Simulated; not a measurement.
The system is B2W.

```xyz
3
Lattice="3.0200 0.0000 0.0000 -1.5100 2.6154 0.0000 0.0000 0.0000 3.0500" Properties=species:S:1:pos:R:3 pbc="T T T"
W     0.0000    0.0000    0.0000
B     1.5100    0.8718    1.5250
B     0.0000    1.7436    1.5250
```

```yaml
Program: an electronic-structure code
Task: single point
Functional: PBEsol
Potentials_or_basis: built-in PAW
Cutoff: "420 eV (not typed: the program's choice for these potentials)"
k_mesh: 10 × 10 × 9
Occupations: fermi-dirac, width 0.05 eV
Spin: no spin polarisation
```

On this cell: pressure 29.7 GPa; largest force under 0.003 eV/Å; band gap on the k mesh none (metal or under the smearing width).

The same run follows on a disturbed copy (atoms moved at random, drawn with an rms of 0.05 Å):

```
W B
1.0
     3.02000    0.00000    0.00000
    -1.51000    2.61540    0.00000
     0.00000    0.00000    3.05000
W B
1 2
Cartesian
  -0.0018 0.0072 -0.0178
  1.4904 0.8606 1.5422
  -0.0103 1.7911 1.5094
```

Question: What changes?

Answer: The energy (extrapolated to zero smearing) moves by +12.7 meV/atom; pressure 30.3 GPa; largest force 1.051 eV/Å; band gap on the k mesh none (metal or under the smearing width).

Forces on the atoms (eV/Å):
```
W   -0.098  0.039  0.373
B    0.175  0.951 -0.412
B   -0.077 -0.990  0.040
```

Stress tensor (GPa, compression positive):
```
25.52  0.07 -0.17
 0.07 25.52 -0.12
-0.17 -0.12 39.97
```

Caveats: the PAW data sets come from PBE, with cores solved anew for the run's functional, which leaves a small shift of forces and pressure; the pressure on the cell as given is tens of GPa (some runs).

Time and hardware: of two timed runs behind this (PBEsol single point; inputs of 3 atoms), the shorter took 1.6 s of wall time and the longer 8.3 s, on one thread of Intel Xeon at 2.3 GHz. Launch command: `dft run input.yaml --threads 1 --pin off --max-ram 3584MiB --backend cpu --events-out ev --progress --plain --runs-dir out`. The hosts were shared, so the times are rough. The program was a development build.
